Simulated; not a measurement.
# Calculated coordination and 17O quadrupole coupling for La2MgTiO6

Cell: a Materials Project structure (computed, not necessarily an observed phase), taken as it stands.

Space group P2_1/c (No. 14); a = 5.5845, b = 5.6593, c = 9.6866 Å, β = 125.11°.

| site | Wyckoff | site symmetry | x | y | z |
| --- | --- | --- | --- | --- | --- |
| La | 4e | 1 | 0.2578 | 0.4607 | 0.7493 |
| Mg | 2c | -1 | 0.0000 | 0.5000 | 0.0000 |
| Ti | 2b | -1 | 0.5000 | 0.0000 | 0.0000 |
| O9 | 4e | 1 | 0.8260 | 0.5225 | 0.7426 |
| O13 | 4e | 1 | 0.3429 | 0.2826 | 0.0458 |
| O17 | 4e | 1 | 0.7381 | 0.2034 | 0.9569 |

One atom of each set is listed.

Level of theory: DFT, PBE, plane waves and PAW, scalar-relativistic, 420 eV cutoff, Γ-centred 5×4×3 k-points, Fermi–Dirac smearing 0.02 eV.

Q(17O) = -25.58 mb.

Question: Rank these O sites by |C_Q|, smallest first.
A. O17: 1 Ti at 1.98 Å, 1 Mg at 2.10 Å, 1 La at 2.44 Å; also 2 La at 2.67–2.80 Å
B. O9: 1 Ti at 1.98 Å, 1 Mg at 2.10 Å, 2 La at 2.40–2.53 Å; also 2 La at 3.22–3.23 Å
C. O13: 1 Ti at 1.99 Å, 1 Mg at 2.10 Å, 1 La at 2.44 Å; also 2 La at 2.66–2.81 Å

Answer: B (0.577 MHz, η = 0.22), A (0.768 MHz, η = 0.89), C (0.919 MHz, η = 0.49).

Without spin–orbit coupling (the program notes it for La) the gradients can shift by some per cent, and by up to a factor of two, as the program warns.

Cost: the run behind this (20 atoms in its input) needed 69 s (wall time) on one thread of Arm Neoverse V1. Launch command: `dft run input.yaml --threads 1 --pin off --max-ram 2560MiB --backend cpu --events-out ev --progress --plain --runs-dir out`. The host was shared, and the program was a development build.
